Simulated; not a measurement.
Crystal: SbAs.

```xyz
2
Lattice="2.0327 1.1736 3.7166 -2.0327 1.1736 3.7166 0.0000 -2.3472 3.7166" Properties=species:S:1:pos:R:3 pbc="T T T"
Sb    0.0000    0.0000    8.5954
As    0.0000    0.0000    2.5544
```

The cell is a database's computed one.

```yaml
Program: an electronic-structure code
Task: single point
Functional: PBEsol
Potentials_or_basis: built-in PAW
Cutoff: "420 eV (not typed: the program's choice for these potentials)"
k_mesh: 8 × 8 × 8
Occupations: fermi-dirac, width 0.05 eV
Spin: no spin polarisation
```

On this cell: pressure -1.7 GPa; largest force 0.100 eV/Å; band gap on the k mesh none (metal or under the smearing width).

The same run follows on a disturbed copy (atoms moved at random, drawn with an rms of 0.05 Å):

```
Sb As
1.0
     2.03271    1.17359    3.71659
    -2.03271    1.17359    3.71659
     0.00000   -2.34718    3.71659
Sb As
1 1
Direct
  0.77321 0.74806 0.78539
  0.22505 0.23383 0.22833
```

**Question.** What changes?

**Answer.** The energy (extrapolated to zero smearing) moves by +7.1 meV/atom; pressure -2.0 GPa; largest force 0.335 eV/Å; band gap on the k mesh none (metal or under the smearing width).

Forces in eV/Å, atoms in the order of the input:
```
Sb  -0.262  0.207 -0.025
As   0.262 -0.207  0.025
```

Stress tensor (GPa, compression positive):
```
-1.20 -0.54  1.24
-0.54 -1.97 -1.01
 1.24 -1.01 -2.68
```

Caveats: the PAW data sets come from PBE, with cores solved anew for the run's functional, which leaves a small shift of forces and pressure.

Of two timed runs behind this (PBEsol single point; inputs of 2 atoms), the shorter needed 4.1 s of wall time and the longer 20 s, on one thread of Intel Xeon at 2.3 GHz. Launch command: `dft run input.yaml --threads 1 --pin off --max-ram 3584MiB --backend cpu --events-out ev --progress --plain --runs-dir out`. The hosts were shared, so the times are rough. The program was a development build.
